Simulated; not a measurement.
# Cu2Se: the crystal squeezed far

One table from this session's results is given with a row withheld; the runs are named, their logs left out.

Computed with an electronic-structure code (DFT, LDA, PAW with the program's default frozen-core files, scalar-relativistic, unless a step's input says otherwise).

### Starting point

It takes space group F-43m (No. 216, cubic). Conventional cell: a = 5.840 Å, b = 5.840 Å, c = 5.840 Å, α = 90.00°, β = 90.00°, γ = 90.00°. Cu (site symmetry -43m) is surrounded by 4 Cu at 2.53 Å and 4 Se at 2.53 Å. Cu (site symmetry -43m) has 4 Cu at 2.53 Å in its first shell of neighbours. Se (site symmetry -43m) has 4 Cu at 2.53 Å in its first shell of neighbours.

Coordinates:

```cif
data_structure
_symmetry_space_group_name_H-M 'P 1'
_symmetry_Int_Tables_number 1
_cell_length_a 4.1295
_cell_length_b 4.1295
_cell_length_c 4.1295
_cell_angle_alpha 60.000
_cell_angle_beta 60.000
_cell_angle_gamma 60.000
_cell_volume 49.79
loop_
_atom_site_label
_atom_site_type_symbol
_atom_site_fract_x
_atom_site_fract_y
_atom_site_fract_z
_atom_site_occupancy
Cu1 Cu 0.25000 0.25000 0.25000 1
Cu2 Cu 0.50000 0.50000 0.50000 1
Se1 Se 0.00000 0.00000 0.00000 1
```

Whether this phase is the stable one at these pressures isn't tested.

Atoms are numbered in the order of the input: Cu1, Cu2, Se3.

Set-up of the first run:

input.yaml reads:

```yaml
crystal:
  lattice:
    - [0.0, 2.92, 2.92]
    - [2.92, 0.0, 2.92]
    - [2.92, 2.92, 0.0]
  atoms:
    - { symbol: Cu, position: [0.25, 0.25, 0.25] }
    - { symbol: Cu, position: [0.5, 0.5, 0.5] }
    - { symbol: Se, position: [0.0, 0.0, 0.0] }
kpoints:
  mp_grid: { grid: [11, 11, 11] }
  band_path:
    path:
      - [0.0, 0.0, 0.0]
      - [-0.5, -0.5, 0.0]
      - [-0.375, -0.375, 0.25]
      - [-0.375, 0.0, 0.375]
      - [0.0, 0.0, 0.0]
      - [0.0, 0.0, 0.5]
      - [-0.5, -0.25, 0.25]
      - [-0.5, -0.5, 0.0]
    npoints: 6
scf:
  occupations: { method: fermi_dirac, width: 0.05 }
hamiltonian:
  xc: lda
  pseudopotentials: { kind: paw }
output:
  forces: true
  stress: true
  eigenvalues: true
  populations: true
```

Command:

```
$ dft run input.yaml --threads 1 --pin off --max-ram 3072MiB --backend cpu --events-out ev --progress --plain --runs-dir out
```

Among the steps run: Volume scaled by 1, PAW; Volume scaled by 0.9, PAW; Volume scaled by 0.7, PAW; Volume scaled by 0.55, PAW.

One of the session's tables, all rows but one given; the rest of the session is left out.

```
method  volume over the first  volume (Å³/atom)  pressure (GPa)
   PAW                      1            16.598          -10.06
   PAW                    0.9                 ?               ?
   PAW                    0.7            11.619           51.65
   PAW                   0.55             9.129          182.83
```

**Question.** Estimate the row for PAW, 0.9.

As computed: volume (Å³/atom): 14.938; pressure (GPa): -0.79. In the column «volume (Å³/atom)» it lies between PAW, 0.7 (11.619) and PAW, 1 (16.598).

Time and hardware: 4 timed runs behind this (inputs of 3 atoms) needed 4.2 to 6.3 s of wall time each, on one thread of Intel Xeon 6975P-C (Granite Rapids). The hosts were shared, so the times are rough. The program was a development build.
